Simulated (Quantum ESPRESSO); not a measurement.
Here is a Quantum ESPRESSO 7.5 calculation.

The input pw.in:

```
&CONTROL
  calculation = 'scf'
  prefix = 'pwscf'
  outdir = './tmp'
  pseudo_dir = './pseudo'
  tprnfor = .true.
  tstress = .true.
  disk_io = 'low'
/
&SYSTEM
  ibrav = 0
  celldm(1) = 8
  nat = 7
  ntyp = 2
  ecutwfc = 56
  ecutrho = 448
  nbnd = 38
  occupations = 'smearing'
  smearing = 'fd'
  degauss = 0.00367493
/
&ELECTRONS
  conv_thr = 1.4d-09
  electron_maxstep = 120
  mixing_beta = 0.5
/
ATOMIC_SPECIES
Ta   180.9479 ta_pbe_v1.uspp.F.UPF
O     15.9990 o_pbe_v1.2.uspp.F.UPF
CELL_PARAMETERS alat
  0.8685653700311   0.0000000000000   0.0000000000000
  0.0000000000000   0.9205328384583   0.0000000000000
  0.0000000000000   0.0000000000000   1.4685534145998
ATOMIC_POSITIONS crystal
Ta     0.0000000000    0.0000000000    0.0000000000
Ta     0.5000000000    0.0000000000    0.5000000000
O      0.0000000000    0.5000000000    0.0000000000
O      0.5000000000    0.0000000000    0.0000000000
O      0.5000000000    0.5000000000    0.5000000000
O      0.0000000000    0.0000000000    0.6810000000
O      0.0000000000    0.0000000000    0.3190000000
K_POINTS automatic
7 7 5 0 0 0
```

Contents of bands.in:

```
&CONTROL
  calculation = 'bands'
  prefix = 'pwscf'
  outdir = './tmp'
  pseudo_dir = './pseudo'
  disk_io = 'low'
  verbosity = 'high'
/
&SYSTEM
  ibrav = 0
  celldm(1) = 8
  nat = 7
  ntyp = 2
  ecutwfc = 56
  ecutrho = 448
  nbnd = 38
  occupations = 'smearing'
  smearing = 'fd'
  degauss = 0.00367493
/
&ELECTRONS
  conv_thr = 1d-08
  electron_maxstep = 120
  mixing_beta = 0.5
  diago_full_acc = .true.
  startingwfc = 'random'
/
ATOMIC_SPECIES
Ta   180.9479 ta_pbe_v1.uspp.F.UPF
O     15.9990 o_pbe_v1.2.uspp.F.UPF
CELL_PARAMETERS alat
  0.8685653700311   0.0000000000000   0.0000000000000
  0.0000000000000   0.9205328384583   0.0000000000000
  0.0000000000000   0.0000000000000   1.4685534145998
ATOMIC_POSITIONS crystal
Ta     0.0000000000    0.0000000000    0.0000000000
Ta     0.5000000000    0.0000000000    0.5000000000
O      0.0000000000    0.5000000000    0.0000000000
O      0.5000000000    0.0000000000    0.0000000000
O      0.5000000000    0.5000000000    0.5000000000
O      0.0000000000    0.0000000000    0.6810000000
O      0.0000000000    0.0000000000    0.3190000000
K_POINTS crystal
60
 0.0000000000  0.0000000000  0.0000000000 1
 0.1000000000  0.0000000000  0.0000000000 1
 0.2000000000  0.0000000000  0.0000000000 1
 0.3000000000  0.0000000000  0.0000000000 1
 0.4000000000  0.0000000000  0.0000000000 1
 0.5000000000  0.0000000000  0.0000000000 1
 0.5000000000  0.1000000000  0.0000000000 1
 0.5000000000  0.2000000000  0.0000000000 1
 0.5000000000  0.3000000000  0.0000000000 1
 0.5000000000  0.4000000000  0.0000000000 1
 0.5000000000  0.5000000000  0.0000000000 1
 0.4000000000  0.5000000000  0.0000000000 1
 0.3000000000  0.5000000000  0.0000000000 1
 0.2000000000  0.5000000000  0.0000000000 1
 0.1000000000  0.5000000000  0.0000000000 1
 0.0000000000  0.5000000000  0.0000000000 1
 0.0000000000  0.4000000000  0.0000000000 1
 0.0000000000  0.3000000000  0.0000000000 1
 0.0000000000  0.2000000000  0.0000000000 1
 0.0000000000  0.1000000000  0.0000000000 1
 0.0000000000  0.0000000000  0.0000000000 1
 0.0000000000  0.0000000000  0.1666666667 1
 0.0000000000  0.0000000000  0.3333333333 1
 0.0000000000  0.0000000000  0.5000000000 1
 0.0833333333  0.0000000000  0.5000000000 1
 0.1666666667  0.0000000000  0.5000000000 1
 0.2500000000  0.0000000000  0.5000000000 1
 0.3333333333  0.0000000000  0.5000000000 1
 0.4166666667  0.0000000000  0.5000000000 1
 0.5000000000  0.0000000000  0.5000000000 1
 0.5000000000  0.1000000000  0.5000000000 1
 0.5000000000  0.2000000000  0.5000000000 1
 0.5000000000  0.3000000000  0.5000000000 1
 0.5000000000  0.4000000000  0.5000000000 1
 0.5000000000  0.5000000000  0.5000000000 1
 0.4166666667  0.5000000000  0.5000000000 1
 0.3333333333  0.5000000000  0.5000000000 1
 0.2500000000  0.5000000000  0.5000000000 1
 0.1666666667  0.5000000000  0.5000000000 1
 0.0833333333  0.5000000000  0.5000000000 1
 0.0000000000  0.5000000000  0.5000000000 1
 0.0000000000  0.4166666667  0.5000000000 1
 0.0000000000  0.3333333333  0.5000000000 1
 0.0000000000  0.2500000000  0.5000000000 1
 0.0000000000  0.1666666667  0.5000000000 1
 0.0000000000  0.0833333333  0.5000000000 1
 0.0000000000  0.0000000000  0.5000000000 1
 0.0000000000  0.5000000000  0.0000000000 1
 0.0000000000  0.5000000000  0.1666666667 1
 0.0000000000  0.5000000000  0.3333333333 1
 0.0000000000  0.5000000000  0.5000000000 1
 0.5000000000  0.0000000000  0.5000000000 1
 0.5000000000  0.0000000000  0.3333333333 1
 0.5000000000  0.0000000000  0.1666666667 1
 0.5000000000  0.0000000000  0.0000000000 1
 0.5000000000  0.5000000000  0.0000000000 1
 0.5000000000  0.5000000000  0.1250000000 1
 0.5000000000  0.5000000000  0.2500000000 1
 0.5000000000  0.5000000000  0.3750000000 1
 0.5000000000  0.5000000000  0.5000000000 1
```

Potentials or basis: GBRV 1.5 PBE.

The run is started by

```sh
$ OMP_NUM_THREADS=1 mpirun -n 2 pw.x -nk 2 -in pw.in > pw.out
$ OMP_NUM_THREADS=1 mpirun -n 2 pw.x -nk 2 -in bands.in > bands.out
```

(1) What does it give for the pressure?

(2) What does it give for the band gap on the k mesh?

Answers

(1) 9.4 GPa.

(2) 0.36 eV, indirect (least direct gap 0.53 eV).

Caveat: spin-orbit coupling is left out, which moves the levels of the heavy elements; the mesh misses the band edges, which the band path finds closer together.

Time and hardware: the PBE band structure behind this (7 atoms in its input) took 2.8 min on 2 MPI ranks of Arm Neoverse V2. The host was shared with other jobs.
